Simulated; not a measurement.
**BaAg2S2: a line through an energy map**

One line of a two-coordinate grid on BaAg₂S₂ (P-3m1, No. 164; 5 atoms in the cell): volume per atom is varied, at c/a of the conventional cell = 1.712.

Program: an electronic-structure code. Level of theory: DFT PBE, scalar-relativistic, plane waves, PAW. These are calculated values, not measurements.

2 further runs of the same task are left out: 2 set aside as unsound or not needed.

## Step 1: The structure to begin with

It takes space group P-3m1 (No. 164, trigonal). Conventional cell: a = 4.407 Å, b = 4.407 Å, c = 7.248 Å, α = 90.00°, β = 90.00°, γ = 120.00°. Around Ba (site symmetry -3m) lie 6 S at 3.15 Å. Ag (site symmetry 3m) has 4 S at 2.68 to 2.69 Å as nearest neighbours. S (site symmetry 3m) has 4 Ag at 2.68 to 2.69 Å and 3 Ba at 3.15 Å as nearest neighbours.

Coordinates:

```xyz
5
Lattice="4.4070 0.0000 0.0000 -2.2035 3.8166 0.0000 0.0000 0.0000 7.2482" Properties=species:S:1:pos:R:3 pbc="T T T"
Ba    0.0000    0.0000    0.0000
Ag    0.0000    2.5444    4.5364
Ag    2.2035    1.2722    2.7117
S     0.0000    2.5444    1.8525
S     2.2035    1.2722    5.3956
```

It is the result of an earlier relaxation at this level (volume 24.38 Å³/atom; gap on the mesh: 0.92 eV).

## Step 2: The scan

The energy is mapped over volume and the cell's shape.

The axes are (1) volume per atom: 5 values from 20.48 to 28.28 Å³; (2) c/a of the conventional cell: 5 values from 1.518 to 1.782.

Nothing else is relaxed (fractional coordinates fixed). Energies count from the relaxed crystal. Points are written as (first, second).

## Step 3: Point (20.48 Å³, 1.712)

Contents of input.yaml:

```yaml
crystal:
  lattice:
    - [4.1029440049, 0.0, 0.0]
    - [-2.0514720025, 3.5532537385, 0.0]
    - [0.0, 0.0, 7.0242401364]
  atoms:
    - { symbol: Ba, position: [0.0, 0.0, 0.0] }
    - { symbol: Ag, position: [0.3333333333, 0.6666666667, 0.6258758059] }
    - { symbol: Ag, position: [0.6666666667, 0.3333333333, 0.3741241941] }
    - { symbol: S, position: [0.3333333333, 0.6666666667, 0.255587244] }
    - { symbol: S, position: [0.6666666667, 0.3333333333, 0.744412756] }
basis:
  ecutwfc: 420
kpoints:
  mp_grid: { grid: [9, 9, 4] }
hamiltonian:
  xc: pbe
scf:
  occupations: { method: gaussian, width: 0.05 }
output:
  forces: true
  stress: true
  eigenvalues: true
```

The run is started by

```console
$ dft run input.yaml --threads 1 --pin off --max-ram 2048MiB --backend cpu --events-out ev --progress --plain --runs-dir out
```

The log of the run, cut to the lines that bear on the results:

```text
Warning: RAYON_NUM_THREADS=1 ignored (pool sized by the plan → 1); use --threads N
[...]
Pseudopotentials: kind: paw
Pseudopotential: Ba, paw, valence charge 10, recommended cutoff 420 eV (normal), Ba.paw
Pseudopotential: Ag, paw, valence charge 19, recommended cutoff 420 eV (normal), Ag.paw
Pseudopotential: S, paw, valence charge 6, recommended cutoff 420 eV (normal), S.paw
Functional definition: PBE
[...]
Crystal: 5 atoms, lattice volume = 102.405 Å³
Basis set: ecut = 420 eV, 2003 PW (Γ), exchange–correlation on 60×60×96 points (8 copies of the dense FFT grid, shifted against one another)
Bands: 36, of which v1, the nominal top of the filled ones, is band 30 counted from 1 (29 counted from 0)
Symmetry: 12 space group operations
Space group: P-3m1 (ITA 164), of the structure as read, at distance tolerance 4.7e-5 Å
k-points: 43 of 324
[...]
SCF iter   1: F=—  HF=-22938.526530 eV  |F-HF|=—  |Δ(HF+E_count)|=         —  Δρ=1.49e-3  dr2=7.10e-3  ethr=1.77e-3  ⟨swp⟩=7.9  Hψ=7088  notcnv=0
[...]
SCF iter   6: F=-22938.526062 eV  HF=-22938.526062 eV  |F-HF|=1.02e-7  |Δ(HF+E_count)|=   1.18e-6  Δρ=8.84e-6  dr2=9.69e-8  ethr=1.67e-10  ⟨swp⟩=5.8  Hψ=7540  notcnv=0
[...]
SCF converged after 6 iterations
Free energy (F): -22938.526062 eV
[...]
E sigma→0 (E₀):  -22938.526062 eV
Fermi energy:    12.375692 eV
[...]
--- Forces (eV/Å), atoms counted from 1 ---
  atom   1  Ba     0.00000000    -0.00000000     0.00000000
  atom   2  Ag     0.00000000    -0.00000000     0.01714790
  atom   3  Ag     0.00000000     0.00000000    -0.01714790
  atom   4  S     -0.00000000     0.00000000    -0.08436758
  atom   5  S      0.00000000    -0.00000000     0.08436758
[...]
--- Stress (GPa, compression-positive) ---
       14.365580      -0.000000       0.000000
       -0.000000      14.365580      -0.000000
        0.000000      -0.000000      12.061194
  P = ⅓ Tr σ = 13.5975 GPa (135.975 kbar)
--- Band table (eV; the first three rows and the last of 43) ---
[...]
```

It took 7.9 s on 1 thread of Arm Neoverse V1, shared host; peak memory 0.4 GiB.

Energy on the map's scale: 143 meV/atom.

## Step 4: Changing settings: pseudopotentials.kind nc, occupations.method cold, occupations.width 0.005, mixing.algorithm anderson, mixing.beta 0.9, mixing.ndim 4, ecutwfc left out

Edit input.yaml of step 3 so:

```diff
@@ -11,4 +11,2 @@
     - { symbol: S, position: [0.6666666667, 0.3333333333, 0.744412756] }
-basis:
-  ecutwfc: 420
 kpoints:
@@ -17,7 +15,9 @@
   xc: pbe
+  pseudopotentials: { kind: nc }
 scf:
-  occupations: { method: gaussian, width: 0.05 }
+  occupations: { method: cold, width: 0.005 }
+  mixing: { algorithm: anderson, beta: 0.9, ndim: 4 }
 output:
   forces: true
+  eigenvalues: true
   stress: true
-  eigenvalues: true
```

The run is started by

```console
$ dft run input.yaml --threads 1 --pin off --max-ram 2048MiB --backend cpu --events-out ev --progress --plain --runs-dir out
```

The log of the run, cut to the lines that bear on the results:

```text
Warning: RAYON_NUM_THREADS=1 ignored (pool sized by the plan → 1); use --threads N
[...]
Pseudopotentials: kind: nc
Pseudopotential: Ba, nc, valence charge 10, recommended cutoff 770 eV (normal), Ba.nc.paw
Pseudopotential: Ag, nc, valence charge 19, recommended cutoff 960 eV (normal), Ag.nc.paw
Pseudopotential: S, nc, valence charge 6, recommended cutoff 770 eV (normal), S.nc.paw (PseudoDojo's, or run here from an input of PseudoDojo's: the run reads no file of this project's for it)
[... 1 set-up line as earlier in the session ...]
[...]
Crystal: 5 atoms, lattice volume = 102.405 Å³
Basis set: ecut = 960 eV, 6965 PW (Γ), exchange–correlation on 90×90×144 points (8 copies of the dense FFT grid, shifted against one another)
Bands: 36, of which v1, the nominal top of the filled ones, is band 30 counted from 1 (29 counted from 0)
[... 1 set-up line as earlier in the session ...]
[...]
Free energy (F): -9794.122445 eV
[...]
E sigma→0 (E₀):  -9794.122445 eV
Fermi energy:    12.446282 eV
Step filling:    the computed levels leave a gap of 1.1600 eV = 232.0 smearing widths at the electron count; against every level under it full and every level over it empty, smearing changes F+E_penalty+E_count by +0.00e0 meV and its σ→0 estimate by +0.00e0 meV
[...]
--- Forces (eV/Å), atoms counted from 1 ---
  atom   1  Ba    -0.00000000     0.00000000     0.00000000
  atom   2  Ag    -0.00000000     0.00000000     0.01617747
  atom   3  Ag     0.00000000    -0.00000000    -0.01617747
  atom   4  S     -0.00000000     0.00000000    -0.09107712
  atom   5  S      0.00000000    -0.00000000     0.09107712
[...]
--- Stress (GPa, compression-positive) ---
       14.381744      -0.000000       0.000000
       -0.000000      14.381744      -0.000000
        0.000000      -0.000000      12.055756
  P = ⅓ Tr σ = 13.6064 GPa (136.064 kbar)
--- Band table (eV; the first three rows and the last of 43) ---
[...]
```

Run time: 38 s. Hardware: 1 thread of Arm Neoverse V1, shared host; peak memory 0.61 GiB.

| run | ending | energy change | pressure (GPa) | gap (eV) | force (eV/Å) | cycles | time |
| --- | --- | --- | --- | --- | --- | --- | --- |
| step 3 | converged | - | 13.6 | 1.16 | 0.08 | 6 | 7.9 s |
| variant | converged | not comparable | 13.6 | 1.16 | 0.09 | 9 | 38 s |

After a change of potentials the difference of the totals has no physical meaning; pressure, gap, moments and forces, where computed, barely move. Cost: 9 SCF cycles against 6, 38 s against 7.9 s.

## Step 5: Grid point (22.43 Å³, 1.712)

Edit input.yaml of step 3 so:

```diff
@@ -2,5 +2,5 @@
   lattice:
-    - [4.1029440049, 0.0, 0.0]
-    - [-2.0514720025, 3.5532537385, 0.0]
-    - [0.0, 0.0, 7.0242401364]
+    - [4.2292310876, 0.0, 0.0]
+    - [-2.1146155438, 3.6626215603, 0.0]
+    - [0.0, 0.0, 7.2404436219]
   atoms:
```

The run is started by

```console
$ dft run input.yaml --threads 1 --pin off --max-ram 2048MiB --backend cpu --events-out ev --progress --plain --runs-dir out
```

The log of the run, cut to the lines that bear on the results:

```text
Warning: RAYON_NUM_THREADS=1 ignored (pool sized by the plan → 1); use --threads N
[...]
[... 5 set-up lines as earlier in the session ...]
[...]
Crystal: 5 atoms, lattice volume = 112.155 Å³
Basis set: ecut = 420 eV, 2191 PW (Γ), exchange–correlation on 60×60×100 points (8 copies of the dense FFT grid, shifted against one another)
Bands: 36, of which v1, the nominal top of the filled ones, is band 30 counted from 1 (29 counted from 0)
[... 1 set-up line as earlier in the session ...]
Space group: P-3m1 (ITA 164), of the structure as read, at distance tolerance 4.8e-5 Å
k-points: 43 of 324
[...]
SCF iter   1: F=—  HF=-22939.076787 eV  |F-HF|=—  |Δ(HF+E_count)|=         —  Δρ=1.28e-3  dr2=5.87e-3  ethr=1.77e-3  ⟨swp⟩=7.7  Hψ=7067  notcnv=0
[...]
SCF iter   7: F=-22939.076676 eV  HF=-22939.076676 eV  |F-HF|=3.19e-9  |Δ(HF+E_count)|=   2.08e-7  Δρ=2.39e-6  dr2=1.06e-8  ethr=1.67e-10  ⟨swp⟩=7.2  Hψ=6657  notcnv=0
[...]
SCF converged after 7 iterations
Free energy (F): -22939.076676 eV
[...]
E sigma→0 (E₀):  -22939.076676 eV
Fermi energy:    10.783271 eV
[...]
--- Forces (eV/Å), atoms counted from 1 ---
  atom   1  Ba     0.00000000     0.00000000     0.00000000
  atom   2  Ag     0.00000000    -0.00000000    -0.01558069
  atom   3  Ag     0.00000000     0.00000000     0.01558069
  atom   4  S      0.00000000     0.00000000     0.01611503
  atom   5  S      0.00000000    -0.00000000    -0.01611503
[...]
--- Stress (GPa, compression-positive) ---
        5.923105      -0.000000      -0.000000
        0.000000       5.923105      -0.000000
       -0.000000      -0.000000       3.667887
  P = ⅓ Tr σ = 5.1714 GPa (51.714 kbar)
--- Band table (eV; the first three rows and the last of 43) ---
[...]
```

Run time: 9.8 s. Hardware: 1 thread of Arm Neoverse V1, shared host; peak memory 0.44 GiB.

Energy on the map's scale: 33 meV/atom.

## Step 6: Point (24.38 Å³, 1.712)

Edit input.yaml of step 5 so:

```diff
@@ -2,5 +2,5 @@
   lattice:
-    - [4.2292310876, 0.0, 0.0]
-    - [-2.1146155438, 3.6626215603, 0.0]
-    - [0.0, 0.0, 7.2404436219]
+    - [4.3484550507, 0.0, 0.0]
+    - [-2.1742275254, 3.7658725411, 0.0]
+    - [0.0, 0.0, 7.4445550468]
   atoms:
@@ -23 +23,5 @@
   eigenvalues: true
+  write_density: true
+  write_potential: true
+  elf: true
+  volumetric_format: npy
```

The run is started by

```console
$ dft run input.yaml --threads 1 --pin off --max-ram 2048MiB --backend cpu --events-out ev --progress --plain --runs-dir out
```

The log of the run, cut to the lines that bear on the results:

```text
Warning: RAYON_NUM_THREADS=1 ignored (pool sized by the plan → 1); use --threads N
[...]
[... 5 set-up lines as earlier in the session ...]
[...]
Crystal: 5 atoms, lattice volume = 121.910 Å³
Basis set: ecut = 420 eV, 2383 PW (Γ), exchange–correlation on 60×60×100 points (8 copies of the dense FFT grid, shifted against one another)
Bands: 36, of which v1, the nominal top of the filled ones, is band 30 counted from 1 (29 counted from 0)
[... 1 set-up line as earlier in the session ...]
Space group: P-3m1 (ITA 164), of the structure as read, at distance tolerance 5.0e-5 Å
k-points: 43 of 324
[...]
SCF iter   1: F=—  HF=-22939.218343 eV  |F-HF|=—  |Δ(HF+E_count)|=         —  Δρ=1.16e-3  dr2=4.80e-3  ethr=1.77e-3  ⟨swp⟩=8.0  Hψ=7105  notcnv=0
[...]
SCF iter   7: F=-22939.219547 eV  HF=-22939.219547 eV  |F-HF|=1.85e-9  |Δ(HF+E_count)|=   2.86e-7  Δρ=2.65e-6  dr2=1.79e-8  ethr=1.67e-10  ⟨swp⟩=12.6  Hψ=12451  notcnv=0
[...]
SCF converged after 7 iterations
Free energy (F): -22939.219547 eV
[...]
E sigma→0 (E₀):  -22939.219547 eV
Fermi energy:    9.448303 eV
[...]
--- Forces (eV/Å), atoms counted from 1 ---
  atom   1  Ba    -0.00000000    -0.00000000     0.00000000
  atom   2  Ag    -0.00000000     0.00000000    -0.02698119
  atom   3  Ag     0.00000000     0.00000000     0.02698119
  atom   4  S     -0.00000000     0.00000000     0.05856221
  atom   5  S      0.00000000    -0.00000000    -0.05856221
[...]
--- Stress (GPa, compression-positive) ---
        0.646657       0.000000       0.000000
        0.000000       0.646657      -0.000000
        0.000000      -0.000000      -1.503882
  P = ⅓ Tr σ = -0.0702 GPa (-0.702 kbar)
--- Band table (eV; the first three rows and the last of 43) ---
[...]
```

Run time: 15 s. Hardware: 1 thread of Arm Neoverse V1, shared host; peak memory 0.44 GiB.

Density in a lattice plane of the grid's cell (edges 4.35 and 7.44 Å, at 0.333 of the third edge), which holds Ag and S.

Values in e/Å³, 12 rows by 8 columns:
```
 0.10  0.16  0.14  0.10  0.14  0.23  0.20  0.12
 0.11  0.07  0.07  0.16  0.56  1.02  0.93  0.38
 0.16  0.09  0.10  0.26  0.97  0.42  0.85  0.67
 0.16  0.17  0.16  0.21  0.62  1.03  0.97  0.43
 0.11  0.16  0.15  0.11  0.19  0.32  0.28  0.15
 0.08  0.07  0.07  0.09  0.27  0.75  0.58  0.18
 0.11  0.07  0.08  0.18  2.11 12.47  8.87  0.84
 0.16  0.15  0.15  0.22  2.18 12.84  9.16  0.87
 0.16  0.23  0.21  0.16  0.31  0.98  0.73  0.21
 0.11  0.17  0.16  0.09  0.07  0.08  0.08  0.07
 0.10  0.20  0.17  0.07  0.03  0.03  0.03  0.04
 0.14  0.29  0.24  0.09  0.04  0.04  0.04  0.05
```
Columns run along the first of these edges and rows up along the second, over one cell in 8 and 12 even steps from the bottom left corner. Atoms in the plane (fractional): Ag at (0.67, 0.37), S at (0.67, 0.74).

ELF in the same plane.

Ten even steps from ' ' (0.03) to '@' (0.86):
```
..==++++--    ::==****--..  
  ..::..    ::**%%@@@@%%++..
..        ::**@@@@@@@@@@%%++
--..    ..++%%@@%%++**@@@@##
--......::++@@@@++  ..##@@%%
::........==%%@@##--==%%@@##
..........::**@@@@@@@@@@%%==
............--++######**==::
  ........  ................
            ....::::::::..  
          ....--++****++--..
....::::....::++##%%%%**==..
..--====::..::++##@@%%**==..
::++****==::..--++****++::..
--**####++--....------::....
--==++++==--....::::::......
....::::......  ........  ..
  ........                  
..--====::..                
::++****==..      ....      
```
Columns run along the first of these edges and rows up along the second, over one cell in 14 and 20 even steps from the bottom left corner. Atoms in the plane (fractional): Ag at (0.67, 0.37), S at (0.67, 0.74).

Both are smooth fields of the valence electrons: close to the nuclei they are not physical.

The highest ELF values outside the cores: 0.87 beside S, off the lines to its neighbours, 0.9 Å from S; 0.87 in the shell around S, 0.8 Å from S.

On the map this point reads 4.4 meV/atom.

## Step 7: The run at (26.33 Å³, 1.712)

Edit input.yaml of step 6 so:

```diff
@@ -2,5 +2,5 @@
   lattice:
-    - [4.3484550507, 0.0, 0.0]
-    - [-2.1742275254, 3.7658725411, 0.0]
-    - [0.0, 0.0, 7.4445550468]
+    - [4.4614769183, 0.0, 0.0]
+    - [-2.2307384592, 3.8637523496, 0.0]
+    - [0.0, 0.0, 7.6380484841]
   atoms:
@@ -23,5 +23 @@
   eigenvalues: true
-  write_density: true
-  write_potential: true
-  elf: true
-  volumetric_format: npy
```

The run is started by

```console
$ dft run input.yaml --threads 1 --pin off --max-ram 2048MiB --backend cpu --events-out ev --progress --plain --runs-dir out
```

The log of the run, cut to the lines that bear on the results:

```text
Warning: RAYON_NUM_THREADS=1 ignored (pool sized by the plan → 1); use --threads N
[...]
[... 5 set-up lines as earlier in the session ...]
[...]
Crystal: 5 atoms, lattice volume = 131.665 Å³
Basis set: ecut = 420 eV, 2599 PW (Γ), exchange–correlation on 60×60×108 points (8 copies of the dense FFT grid, shifted against one another)
Bands: 36, of which v1, the nominal top of the filled ones, is band 30 counted from 1 (29 counted from 0)
[... 1 set-up line as earlier in the session ...]
Space group: P-3m1 (ITA 164), of the structure as read, at distance tolerance 5.1e-5 Å
k-points: 43 of 324
[...]
SCF iter   1: F=—  HF=-22939.106618 eV  |F-HF|=—  |Δ(HF+E_count)|=         —  Δρ=1.02e-3  dr2=4.85e-3  ethr=1.77e-3  ⟨swp⟩=7.8  Hψ=7105  notcnv=0
[...]
SCF iter   7: F=-22939.107571 eV  HF=-22939.107571 eV  |F-HF|=2.56e-8  |Δ(HF+E_count)|=   4.64e-7  Δρ=2.90e-6  dr2=2.33e-8  ethr=1.67e-10  ⟨swp⟩=8.3  Hψ=7057  notcnv=0
[...]
SCF converged after 7 iterations
Free energy (F): -22939.107571 eV
[...]
E sigma→0 (E₀):  -22939.107571 eV
Fermi energy:    8.317534 eV
[...]
--- Forces (eV/Å), atoms counted from 1 ---
  atom   1  Ba    -0.00000000     0.00000000     0.00000000
  atom   2  Ag    -0.00000000     0.00000000    -0.02689712
  atom   3  Ag     0.00000000    -0.00000000     0.02689712
  atom   4  S     -0.00000000    -0.00000000     0.06879889
  atom   5  S      0.00000000     0.00000000    -0.06879889
[...]
--- Stress (GPa, compression-positive) ---
       -2.680557      -0.000000      -0.000000
       -0.000000      -2.680557       0.000000
       -0.000000       0.000000      -4.702382
  P = ⅓ Tr σ = -3.3545 GPa (-33.545 kbar)
--- Band table (eV; the first three rows and the last of 43) ---
[...]
```

Run time: 13 s. Hardware: 1 thread of Arm Neoverse V1, shared host; peak memory 0.46 GiB.

That is 27 meV/atom from the zero.

## Step 8: Point (28.28 Å³, 1.712)

Edit input.yaml of step 7 so:

```diff
@@ -2,5 +2,5 @@
   lattice:
-    - [4.4614769183, 0.0, 0.0]
-    - [-2.2307384592, 3.8637523496, 0.0]
-    - [0.0, 0.0, 7.6380484841]
+    - [4.5689916245, 0.0, 0.0]
+    - [-2.2844958123, 3.9568628165, 0.0]
+    - [0.0, 0.0, 7.8221136611]
   atoms:
```

The run is started by

```console
$ dft run input.yaml --threads 1 --pin off --max-ram 2048MiB --backend cpu --events-out ev --progress --plain --runs-dir out
```

The log of the run, cut to the lines that bear on the results:

```text
Warning: RAYON_NUM_THREADS=1 ignored (pool sized by the plan → 1); use --threads N
[...]
[... 5 set-up lines as earlier in the session ...]
[...]
Crystal: 5 atoms, lattice volume = 141.415 Å³
Basis set: ecut = 420 eV, 2769 PW (Γ), exchange–correlation on 64×64×108 points (8 copies of the dense FFT grid, shifted against one another)
Bands: 36, of which v1, the nominal top of the filled ones, is band 30 counted from 1 (29 counted from 0)
[... 1 set-up line as earlier in the session ...]
Space group: P-3m1 (ITA 164), of the structure as read, at distance tolerance 5.2e-5 Å
k-points: 43 of 324
[...]
SCF iter   1: F=—  HF=-22938.834839 eV  |F-HF|=—  |Δ(HF+E_count)|=         —  Δρ=1.02e-3  dr2=6.31e-3  ethr=1.77e-3  ⟨swp⟩=8.0  Hψ=7197  notcnv=0
[...]
SCF iter   7: F=-22938.836072 eV  HF=-22938.836072 eV  |F-HF|=5.60e-8  |Δ(HF+E_count)|=   8.46e-7  Δρ=3.63e-6  dr2=3.16e-8  ethr=1.67e-10  ⟨swp⟩=8.7  Hψ=7475  notcnv=0
[...]
SCF converged after 7 iterations
Free energy (F): -22938.836072 eV
[...]
E sigma→0 (E₀):  -22938.836072 eV
Fermi energy:    7.350698 eV
[...]
--- Forces (eV/Å), atoms counted from 1 ---
  atom   1  Ba     0.00000000    -0.00000000     0.00000000
  atom   2  Ag    -0.00000000    -0.00000000    -0.02088525
  atom   3  Ag     0.00000000     0.00000000     0.02088525
  atom   4  S     -0.00000000    -0.00000000     0.06134347
  atom   5  S      0.00000000     0.00000000    -0.06134347
[...]
--- Stress (GPa, compression-positive) ---
       -4.778582      -0.000000      -0.000000
       -0.000000      -4.778582      -0.000000
       -0.000000      -0.000000      -6.664405
  P = ⅓ Tr σ = -5.4072 GPa (-54.072 kbar)
--- Band table (eV; the first three rows and the last of 43) ---
[...]
```

Run time: 13 s. Hardware: 1 thread of Arm Neoverse V1, shared host; peak memory 0.48 GiB.

On the map this point reads 81 meV/atom.

## Step 9: Results

| volume per atom (Å³) | step | energy (meV/atom) | slope (meV/atom per Å³) | pressure (GPa) | band gap on the k-mesh (eV) | largest force on an atom (eV/Å) |
| --- | --- | --- | --- | --- | --- | --- |
| 20.48 | 3 | 143 | −85 | 13.6 | 1.16 | 0.084 |
| 22.43 | 5 | 33 | −32 | 5.2 | 1.01 | 0.016 |
| 24.38 | 6 | 4.4 | 0 | −0.1 | 0.88 | 0.059 |
| 26.33 | 7 | 27 | 21 | −3.4 | 0.77 | 0.069 |
| 28.28 | 8 | 81 | 34 | −5.4 | 0.68 | 0.061 |

Energies count from the relaxed crystal. Slopes come from the forces (and the stress, where the cell changes), not from differences of energies.

| run | outcome |
| --- | --- |
| step 4, run with pseudopotentials.kind nc, occupations.method cold, occupations.width 0.005, mixing.algorithm anderson, mixing.beta 0.9, mixing.ndim 4, ecutwfc left out (against step 3) | converged |

**Reading.** The lowest point of the line is at 24.38 Å³, 4.4 meV/atom from the zero. Energies and slopes round the minimum, fitted together, put the minimum at 24.353 Å³, with a curvature of about 13 meV/atom per (Å³)². V·d²E/dV² there is about 52 GPa, a bulk modulus under this line's constraint. The well is lopsided: two grid steps out, the energy rises by 139 meV/atom towards smaller values and 77 meV/atom towards larger ones. The highest point computed, at 20.48 Å³, lies 139 meV/atom above the lowest. This is one cut through a surface in two coordinates; the map's lowest point lies off it.

These are semilocal Kohn-Sham gaps, which aren't the measured quantity. Such gaps usually fall short of the measured ones.
